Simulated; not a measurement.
The system is NbW.

```
W Nb
1.0
     1.61743   -2.27363    0.00000
     1.61743    2.27363    0.00000
     0.00000    0.00000    4.59849
W Nb
1 1
Direct
  0.50000 0.50000 0.50000
  0.00000 0.00000 0.00000
```

The cell comes from a database or a generator and needn't be the stable form of this composition.

Base run:

- Program: an electronic-structure code
- Functional: PBEsol
- Potentials or basis: all-electron LAPW, scalar-relativistic
- Cutoff: 273 eV
- Density cutoff: 1091 eV
- Basis error allowed: 0.001 eV/atom
- k mesh: 10 × 10 × 6
- Occupations: fermi-dirac, width 0.05 eV
- Spin: no spin polarisation

Its results: pressure -6.7 GPa.

Question: After a change of settings the same cell gave: pressure 0.6 GPa. Which change was it?
A. potentials or basis from all-electron LAPW, scalar-relativistic to all-electron PAW datasets made for the crystal
B. functional from PBEsol to LDA
C. potentials or basis from all-electron LAPW, scalar-relativistic to all-electron LAPW, non-relativistic
D. potentials or basis from all-electron LAPW, scalar-relativistic to all-electron LAPW, inner shells corrected to Dirac's equation

Answer: C.

Caveats: relativity is left out, which matters for the heavier elements (some runs).

Not every run made on this cell is shown here.

Wall-clock times with 2 atoms in the input: PBEsol single point, 62 s on one thread of Arm Neoverse V1; PBEsol band structure (4 runs), 74 s to 2.1 min each on one thread of Intel Xeon at 2.5 GHz (Skylake/Cascade Lake); LDA band structure, 2 min on one thread of Intel Xeon at 2.5 GHz (Skylake/Cascade Lake). Each time covers all that its run computed. The hosts were shared, and the program was a development build.
